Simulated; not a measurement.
Hf2N under strain

All numbers below come from DFT PBE, scalar-relativistic, plane waves, PAW. (420 eV cutoff, 8×8×12 k-mesh, Gaussian smearing of 0.10 eV, no spin polarisation)

The relaxed crystal:

```yaml
crystal:
  lattice:
    - [5.35173, 0.00000, 0.00000]
    - [0.00000, 5.35173, 0.00000]
    - [0.00000, 0.00000, 3.26194]
  atoms:
    - { symbol: Hf, position: [0.29530, 0.29530, 0.00000] }
    - { symbol: Hf, position: [0.70470, 0.70470, 0.00000] }
    - { symbol: Hf, position: [0.79530, 0.20470, 0.50000] }
    - { symbol: Hf, position: [0.20470, 0.79530, 0.50000] }
    - { symbol: N, position: [0.00000, 0.00000, 0.00000] }
    - { symbol: N, position: [0.50000, 0.50000, 0.50000] }
```

Deformation: all cell vectors scaled alike, the atoms relaxed, all within the symmetry that the strain leaves. Energies are extrapolated to zero smearing. Stress is positive in compression, on the Cartesian axes of the cell above.

Spin–orbit coupling is left out, which can shift energies with elements as heavy as these.

Strains computed: -3.0, -2.0, -1.0, +1.0, +2.0, +3.0 %.

(1) At which strain does the energy stand 31.2 meV/atom over the relaxed crystal with σxx = -9.72, σyy = -9.72, σzz = -10.50 GPa?

## Answers

(1) +2.0 %.

Wall time of the runs with 6 atoms in the input, where recorded: PBE single point, 42 s on one thread of Arm Neoverse V1; PBE relaxation (6 runs), 62 s to 2.3 min each on one thread of Intel Xeon Platinum 8259CL (Skylake/Cascade Lake). This isn't a like-for-like benchmark. The hosts were shared, and the program was a development build.
